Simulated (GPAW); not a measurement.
# SiRu (Pm-3m) in GPAW: convergence with smearing width (eV)

Aim: find how far smearing width (eV) must go before the results for SiRu settle, at RPBE. This setting moves, with any that are tied to it; all else stays.

All numbers are computed with GPAW 26.7.0; they aren't measurements. Logs are shortened: lines on timing, memory, paths and dates and some standing lists are left out, and cuts for length are marked. The log counts tension as positive stress, the text compression.

## Step 1: Starting point

The structure is cubic, space group Pm-3m (No. 221). The conventional cell has a = 2.916 Å, b = 2.916 Å, c = 2.916 Å, α = 90.00°, β = 90.00°, γ = 90.00°. Ru (site symmetry m-3m) has 8 Si at 2.53 Å as nearest neighbours. Around Si (site symmetry m-3m) lie 8 Ru at 2.53 Å.

The cell comes from a database or a generator and needn't be the stable form of this composition.

## Step 2: With smearing width (eV) 0.5

File run.py:

```python
from ase.dft.bandgap import bandgap
from ase.io import read, write
from ase.units import GPa
from gpaw import GPAW, PW

atoms = read('POSCAR')

calc = GPAW(mode=PW(600),
            xc='RPBE',
            kpts={'size': (9, 9, 9), 'gamma': True},
            occupations={'name': 'fermi-dirac', 'width': 0.5},
            nbands=20,
            convergence={'density': 1e-05, 'energy': 1e-05},
            maxiter=100,
            txt='gpaw.txt')
atoms.calc = calc
energy = atoms.get_potential_energy()
forces = atoms.get_forces()
stress = atoms.get_stress()
calc.write('gs.gpw')
write('result.traj', atoms)
print(f'Energy: {energy:.6f} eV')
print('Forces (eV/A):')
print(forces.round(4))
print('Stress (GPa):', (stress / GPa).round(3))
print('Fermi level:', round(calc.get_fermi_level(), 4), 'eV')
print(f'Gap: {bandgap(calc)[0]:.4f} eV, direct: {bandgap(calc, direct=True)[0]:.4f} eV')
```

File POSCAR:

```
SiRu
1.0
    2.9161240700      0.0000000000      0.0000000000
    0.0000000000      2.9161240700      0.0000000000
    0.0000000000      0.0000000000      2.9161240700
Ru Si
1 1
Direct
    0.0000000000      0.0000000000      0.0000000000
    0.5000000000      0.5000000000      0.5000000000
```

Potentials or basis: the program's PAW data sets (release 1.2.1) made for this functional, pw.

Started as:

```sh
$ OMP_NUM_THREADS=1 python run.py
```

gpaw.txt:

```text
__  _  _
 | _ |_)|_||  |
 |__||  | ||/\| - 26.7.0

Input parameters:
  mode=PW(ecut=600.0),
  convergence={'density': 1e-05, 'energy': 1e-05},
  kpts=MonkhorstPack(size=(9, 9, 9), gamma=True),
  maxiter=100,
  nbands=20,
  occupations=Occupations(name='fermi-dirac', width=0.5),
  xc=XC(name='RPBE')

Diagonalizing LCAO Hamiltonian
Converting LCAO to pw mode
   .------.
  /|      |
 * |      |
 | | Si   |
 | .------.
 |/      /
 Ru-----*

Atoms  # Å, Bohr magnetons
|   | symbol |        x |        y |        z |    initial magnetic moments |
|---|--------|----------|----------|----------|-----------------------------|
| 0 |     Ru | 0.000000 | 0.000000 | 0.000000 | ( 0.0000,  0.0000,  0.0000) |
| 1 |     Si | 1.458062 | 1.458062 | 1.458062 | ( 0.0000,  0.0000,  0.0000) |

Unit cell  # Å
| periodic |        x |        y |        z |  lengths |    angles |
|----------|----------|----------|----------|----------|-----------|
|      yes | 2.916124 | 0.000000 | 0.000000 | 2.916124 | 90.000000 |
|      yes | 0.000000 | 2.916124 | 0.000000 | 2.916124 | 90.000000 |
|      yes | 0.000000 | 0.000000 | 2.916124 | 2.916124 | 90.000000 |

Number of symmetries: 48
Symmetry operations  # r_c * U_cc + t_c -> r_c
|    | kind |            matrix            |
|----|------|------------------------------|
|  0 |  E   |  1, 0, 0,  0, 1, 0,  0, 0, 1 |
|  1 |  σ   |  1, 0, 0,  0, 1, 0,  0, 0,-1 |
|  2 |  σ   |  1, 0, 0,  0, 0, 1,  0, 1, 0 |
|  3 |  C4  |  1, 0, 0,  0, 0, 1,  0,-1, 0 |
|  4 |  C4  |  1, 0, 0,  0, 0,-1,  0, 1, 0 |
|  5 |  σ   |  1, 0, 0,  0, 0,-1,  0,-1, 0 |
|  6 |  σ   |  1, 0, 0,  0,-1, 0,  0, 0, 1 |
|  7 |  C2  |  1, 0, 0,  0,-1, 0,  0, 0,-1 |
|  8 |  σ   |  0, 1, 0,  1, 0, 0,  0, 0, 1 |
|  9 |  C2  |  0, 1, 0,  1, 0, 0,  0, 0,-1 |
| 10 |  C3  |  0, 1, 0,  0, 0, 1,  1, 0, 0 |
| 11 |  S6  |  0, 1, 0,  0, 0, 1, -1, 0, 0 |
| 12 |  S6  |  0, 1, 0,  0, 0,-1,  1, 0, 0 |
| 13 |  C3  |  0, 1, 0,  0, 0,-1, -1, 0, 0 |
| 14 |  C4  |  0, 1, 0, -1, 0, 0,  0, 0, 1 |
| 15 |  S4  |  0, 1, 0, -1, 0, 0,  0, 0,-1 |
| 16 |  C3  |  0, 0, 1,  1, 0, 0,  0, 1, 0 |
| 17 |  S6  |  0, 0, 1,  1, 0, 0,  0,-1, 0 |
| 18 |  σ   |  0, 0, 1,  0, 1, 0,  1, 0, 0 |
| 19 |  C4  |  0, 0, 1,  0, 1, 0, -1, 0, 0 |
| 20 |  C2  |  0, 0, 1,  0,-1, 0,  1, 0, 0 |
| 21 |  S4  |  0, 0, 1,  0,-1, 0, -1, 0, 0 |
| 22 |  S6  |  0, 0, 1, -1, 0, 0,  0, 1, 0 |
| 23 |  C3  |  0, 0, 1, -1, 0, 0,  0,-1, 0 |
| 24 |  S6  |  0, 0,-1,  1, 0, 0,  0, 1, 0 |
| 25 |  C3  |  0, 0,-1,  1, 0, 0,  0,-1, 0 |
| 26 |  C4  |  0, 0,-1,  0, 1, 0,  1, 0, 0 |
| 27 |  σ   |  0, 0,-1,  0, 1, 0, -1, 0, 0 |
| 28 |  S4  |  0, 0,-1,  0,-1, 0,  1, 0, 0 |
| 29 |  C2  |  0, 0,-1,  0,-1, 0, -1, 0, 0 |
| 30 |  C3  |  0, 0,-1, -1, 0, 0,  0, 1, 0 |
| 31 |  S6  |  0, 0,-1, -1, 0, 0,  0,-1, 0 |
| 32 |  C4  |  0,-1, 0,  1, 0, 0,  0, 0, 1 |
| 33 |  S4  |  0,-1, 0,  1, 0, 0,  0, 0,-1 |
| 34 |  S6  |  0,-1, 0,  0, 0, 1,  1, 0, 0 |
| 35 |  C3  |  0,-1, 0,  0, 0, 1, -1, 0, 0 |
| 36 |  C3  |  0,-1, 0,  0, 0,-1,  1, 0, 0 |
| 37 |  S6  |  0,-1, 0,  0, 0,-1, -1, 0, 0 |
| 38 |  σ   |  0,-1, 0, -1, 0, 0,  0, 0, 1 |
| 39 |  C2  |  0,-1, 0, -1, 0, 0,  0, 0,-1 |
| 40 |  σ   | -1, 0, 0,  0, 1, 0,  0, 0, 1 |
| 41 |  C2  | -1, 0, 0,  0, 1, 0,  0, 0,-1 |
| 42 |  C2  | -1, 0, 0,  0, 0, 1,  0, 1, 0 |
| 43 |  S4  | -1, 0, 0,  0, 0, 1,  0,-1, 0 |
| 44 |  S4  | -1, 0, 0,  0, 0,-1,  0, 1, 0 |
| 45 |  C2  | -1, 0, 0,  0, 0,-1,  0,-1, 0 |
| 46 |  C2  | -1, 0, 0,  0,-1, 0,  0, 0, 1 |
| 47 |  i   | -1, 0, 0,  0,-1, 0,  0, 0,-1 |

BZ-sampling:
  Number of BZ points: 729
  Number of IBZ points: 35

  Monkhorst-Pack size: [9, 9, 9]
  Monkhorst-Pack shift: [0, 0, 0]

K-points  # in reciprocal-cell coordinates
|     |                                coordinates |     weight |
|-----|--------------------------------------------|------------|
|   0 | (  0.00000000,   0.00000000,   0.00000000) | 0.00137174 |
|   1 | (  0.11111111,   0.00000000,   0.00000000) | 0.00823045 |
|   2 | (  0.11111111,   0.11111111,   0.00000000) | 0.01646091 |
|   3 | (  0.11111111,   0.11111111,   0.11111111) | 0.01097394 |
|   4 | (  0.22222222,   0.00000000,   0.00000000) | 0.00823045 |
|   5 | (  0.22222222,   0.11111111,   0.00000000) | 0.03292181 |
|   6 | (  0.22222222,   0.11111111,   0.11111111) | 0.03292181 |
|   7 | (  0.22222222,   0.22222222,   0.00000000) | 0.01646091 |
|   8 | (  0.22222222,   0.22222222,   0.11111111) | 0.03292181 |
|   9 | (  0.22222222,   0.22222222,   0.22222222) | 0.01097394 |
| ... |                                            |            |
|  34 | (  0.44444444,   0.44444444,   0.44444444) | 0.01097394 |

Plane wave coefficients: 849
Cutoff: 600.0 eV

Spin-components: 1 (collinear spins)
Bands:           20
Projectors:      11
Spin-degeneracy: 2
Datatype:        complex128

Parallelization:
  kpt:    1
  domain: 1
  band:   1

Density:
  Valence electrons: 20.0
  Components: 1
  Grid points: [18 18 18]
  Charge: 0.0  # |e|

Potential:
  Grid points: [18 18 18]

species:
  Ru:
    name:    Ruthenium
    Z:       44.0
    valence: 16
    core:    28
    charge:  0.0  # [|e|]
    compensation charges:
      type: gauss
      rc: 0.39  # [Å]
      lmax: 2
    cutoffs:
      filter: 2.16  # [Å]
      core: 1.30  # [Å]
    projectors
    | kind |    occ | energy [eV] | rcut [Å] |
    |------|--------|-------------|----------|
    |   4s |  2.000 |     -76.255 |    1.281 |
    |   5s |  1.000 |      -4.126 |    1.281 |
    |   4p |  6.000 |     -46.371 |    1.286 |
    |   5p |  0.000 |      -0.913 |    1.286 |
    |   4d |  7.000 |      -5.146 |    1.254 |
    |    d |        |      22.066 |    1.254 |

    Using partial waves for Ru as LCAO basis

  Si:
    name:    Silicon
    Z:       14.0
    valence: 4
    core:    10
    charge:  0.0  # [|e|]
    compensation charges:
      type: gauss
      rc: 0.33  # [Å]
      lmax: 2
    cutoffs:
      filter: 1.86  # [Å]
      core: 2.06  # [Å]
    projectors
    | kind |    occ | energy [eV] | rcut [Å] |
    |------|--------|-------------|----------|
    |   3s |  2.000 |     -10.793 |    1.058 |
    |   3p |  2.000 |      -4.075 |    1.058 |
    |    s |        |      16.418 |    1.058 |
    |    p |        |      23.136 |    1.058 |
    |    d |        |       0.000 |    1.058 |

    Using partial waves for Si as LCAO basis

Reference energy: -131142.802141  # eV

eigensolver:
  PPCG
  Converge bands: occupied
  niter=2

density mixing:
  MSR1-Mixer
  Pratt-step length: 0.05
  Maximum mixing coefficient: 0.75
  Old densities: 10
  SVD Regularization: 0.005
  Good broyden scale: 1.0
  Trust region scale: 1.0
  Backstep threshold: 4.0
  History deletion threshold: 6.0
  Fourier metric: weight=20.0, sigma=0.015

occupation numbers:
  Fermi-Dirac:
    width: 0.5000  # eV

poisson solver:
  ecut: 4800.0  # eV

xc functional:
  name: RPBE with 2 nearest neighbor stencil

convergence criteria:
- Maximum integral of absolute [dens]ity change: 1e-05 electrons / valence electron
- Maximum [total energy] change in last 3 cyles: 1e-05 eV / valence electron
- Maximum integral of absolute [eigenst]ate change: 4e-08 eV^2 / valence electron
maximum number of iterations: 100

SCF iterations
|iter     | |      energy | eigst |  dens |
|---------|-|-------------|-------|-------|
|iter:   1| |  -15.757387 | +0.51 |       |
|iter:   2| |  -15.463562 | -2.50 | -1.04 |
|iter:   3| |  -14.950647 | -1.84 | -1.12 |
|iter:   4| |  -14.944488 | -3.30 | -1.69 |
|iter:   5| |  -14.944504 | -3.37 | -1.89 |
|iter:   6| |  -14.944873 | -4.90 | -2.77 |
|iter:   7| |  -14.944977 | -5.45 | -3.17 |
|iter:   8| |  -14.944971c| -7.93c| -4.14 |
|iter:   9| |  -14.944966c| -8.20c| -4.53 |
|iter:  10| |  -14.944966c| -9.65c| -5.94c|

Converged in 10 steps
Energy contributions relative to reference atoms: (reference = -131142.802141)

Energy contributions:
  Kinetic:          10.177792
  Coulomb:          -9.625355
  Zero:             -0.251652
  External:          0.000000
  Xc:              -14.886685
  Entropy:          -0.718132
  Spinorbit:         0.000000
  ----------------------------
  Free energy:     -15.304032
  Extrapolated:    -14.944966

dipole moment: (-10.107536, -10.107536, -10.107536)  # |e|*Ang

Fermi level: 13.472
Eigenvalues  # (at kpt = [0.000, 0.000, 0.000])
| band index |      eig [eV] | occ [0-2] |
|------------|---------------|-----------|
|          0 |       -59.447 |     2.000 |
|        ... |               |           |
|          2 |       -29.421 |     2.000 |
|          3 |       -29.421 |     2.000 |
|          4 |         0.256 |     2.000 |
|          5 |         8.331 |     2.000 |
|          6 |         8.331 |     2.000 |
|          7 |        12.541 |     1.731 |
[... 8 lines left out ...]
|         16 |        32.810 |     0.000 |
|         17 |        32.879 |     0.000 |
|        ... |               |           |
|         19 |        32.880 |     0.000 |

No gap
No difference between direct/indirect transitions

Forces  # eV/Ang
|       x |       y |       z |
|---------|---------|---------|
| 0.00000 | 0.00000 | 0.00000 |  # Ru   0
| 0.00000 | 0.00000 | 0.00000 |  # Si   1

Stress tensor  # eV/Ang^3
|         x |         y |         z |
|-----------|-----------|-----------|
| -0.092156 |  0.000000 |  0.000000 |
|  0.000000 | -0.092156 |  0.000000 |
|  0.000000 |  0.000000 | -0.092156 |

# Writing to gs.gpw (mode='')
```

It took 15 s on 1 thread of Arm Neoverse V1, shared host; peak memory 0.14 GiB.

Results:

```yaml
Free_energy: -15.3040 eV
Pressure: 14.8 GPa
Band_gap_on_the_k_mesh: none (metal or under the smearing width)
```

## Step 3: With smearing width (eV) 0.3

Changes to run.py since step 2:

```diff
@@ -10,3 +10,3 @@
             kpts={'size': (9, 9, 9), 'gamma': True},
-            occupations={'name': 'fermi-dirac', 'width': 0.5},
+            occupations={'name': 'fermi-dirac', 'width': 0.3},
             nbands=20,
```

POSCAR is that of step 2.

Potentials or basis: the program's PAW data sets (release 1.2.1) made for this functional, pw.

Started as:

```sh
$ OMP_NUM_THREADS=1 python run.py
```

Wall time 14 s (1 thread of Arm Neoverse V1, shared host); peak memory 0.14 GiB.

Results:

| Property | Result |
| --- | --- |
| Free energy | -15.1011 eV |
| Pressure | 11.6 GPa |
| Band gap on the k mesh | none (metal or under the smearing width) |

## Step 4: With smearing width (eV) 0.2

Changes to run.py since step 3:

```diff
@@ -10,3 +10,3 @@
             kpts={'size': (9, 9, 9), 'gamma': True},
-            occupations={'name': 'fermi-dirac', 'width': 0.3},
+            occupations={'name': 'fermi-dirac', 'width': 0.2},
             nbands=20,
```

POSCAR is that of step 3.

Started as:

```sh
$ OMP_NUM_THREADS=1 python run.py
```

It took 14 s on 1 thread of Arm Neoverse V1, shared host; peak memory 0.14 GiB.

It converged, with:

```yaml
Free_energy: -15.0554 eV
Pressure: 10.9 GPa
Band_gap_on_the_k_mesh: none (metal or under the smearing width)
```

## Step 5: With smearing width (eV) 0.15

Changes to run.py since step 4:

```diff
@@ -10,3 +10,3 @@
             kpts={'size': (9, 9, 9), 'gamma': True},
-            occupations={'name': 'fermi-dirac', 'width': 0.2},
+            occupations={'name': 'fermi-dirac', 'width': 0.15},
             nbands=20,
```

POSCAR is that of step 4.

Started as:

```sh
$ OMP_NUM_THREADS=1 python run.py
```

It took 14 s on 1 thread of Arm Neoverse V1, shared host; peak memory 0.14 GiB.

The run converged. Its results:

```
Free energy            : -15.0429 eV
Pressure               : 10.7 GPa
Band gap on the k mesh : none (metal or under the smearing width)
```

## Step 6: With smearing width (eV) 0.1

Changes to run.py since step 5:

```diff
@@ -10,3 +10,3 @@
             kpts={'size': (9, 9, 9), 'gamma': True},
-            occupations={'name': 'fermi-dirac', 'width': 0.15},
+            occupations={'name': 'fermi-dirac', 'width': 0.1},
             nbands=20,
```

POSCAR is that of step 5.

Potentials or basis: the program's PAW data sets (release 1.2.1) made for this functional, pw.

Started as:

```sh
$ OMP_NUM_THREADS=1 python run.py
```

It took 15 s on 1 thread of Arm Neoverse V1, shared host; peak memory 0.14 GiB.

It converged, with:

```yaml
Free_energy: -15.0354 eV
Pressure: 10.7 GPa
Band_gap_on_the_k_mesh: none (metal or under the smearing width)
```

## Step 7: With smearing width (eV) 0.05

Changes to run.py since step 6:

```diff
@@ -10,3 +10,3 @@
             kpts={'size': (9, 9, 9), 'gamma': True},
-            occupations={'name': 'fermi-dirac', 'width': 0.1},
+            occupations={'name': 'fermi-dirac', 'width': 0.05},
             nbands=20,
```

POSCAR is that of step 6.

Started as:

```sh
$ OMP_NUM_THREADS=1 python run.py
```

Run time: 14 s. Hardware: 1 thread of Arm Neoverse V1, shared host; peak memory 0.14 GiB.

Results (log left out):

```
Free energy            : -15.0308 eV
Pressure               : 10.7 GPa
Band gap on the k mesh : none (metal or under the smearing width)
```

## Step 8: With smearing width (eV) 0.025

Changes to run.py since step 7:

```diff
@@ -10,3 +10,3 @@
             kpts={'size': (9, 9, 9), 'gamma': True},
-            occupations={'name': 'fermi-dirac', 'width': 0.05},
+            occupations={'name': 'fermi-dirac', 'width': 0.025},
             nbands=20,
```

POSCAR is that of step 7.

Started as:

```sh
$ OMP_NUM_THREADS=1 python run.py
```

It took 14 s on 1 thread of Arm Neoverse V1, shared host; peak memory 0.14 GiB.

Results (log left out):

```
Free energy            : -15.0294 eV
Pressure               : 10.7 GPa
Band gap on the k mesh : none (metal or under the smearing width)
```

## Step 9: With smearing width (eV) 0.01

Changes to run.py since step 8:

```diff
@@ -10,3 +10,3 @@
             kpts={'size': (9, 9, 9), 'gamma': True},
-            occupations={'name': 'fermi-dirac', 'width': 0.025},
+            occupations={'name': 'fermi-dirac', 'width': 0.01},
             nbands=20,
```

POSCAR is that of step 8.

Potentials or basis: the program's PAW data sets (release 1.2.1) made for this functional, pw.

Started as:

```sh
$ OMP_NUM_THREADS=1 python run.py
```

It took 14 s on 1 thread of Arm Neoverse V1, shared host; peak memory 0.14 GiB.

Results (log left out):

```yaml
Free_energy: -15.0288 eV
Pressure: 10.7 GPa
Band_gap_on_the_k_mesh: none (metal or under the smearing width)
```

## Step 10: Summary

| smearing width (eV) | energy less the tightest run, at zero smearing (meV/atom) | pressure (GPa) | SCF cycles | CPU time (s) | peak memory (GiB) |
| --- | --- | --- | --- | --- | --- |
| 0.5 | 41.81 | 14.77 | 10 | 15 | 0.14 |
| 0.3 | 10.24 | 11.57 | 10 | 14 | 0.14 |
| 0.2 | 2.08 | 10.85 | 10 | 14 | 0.14 |
| 0.15 | 0.09 | 10.69 | 10 | 14 | 0.14 |
| 0.1 | -0.47 | 10.65 | 10 | 15 | 0.14 |
| 0.05 | -0.28 | 10.68 | 10 | 14 | 0.14 |
| 0.025 | -0.14 | 10.69 | 10 | 14 | 0.14 |
| 0.01 | 0.00 | 10.69 | 10 | 14 | 0.14 |

Against the tightest run, the energy stays within 1 meV/atom from 0.15 on; the pressure stays within 0.1 GPa from 0.15 on. Narrower smearing needs a denser k mesh, so at a fixed mesh the narrowest width isn't the most accurate. The tightest run that finished is the yardstick and may itself not be fully converged.
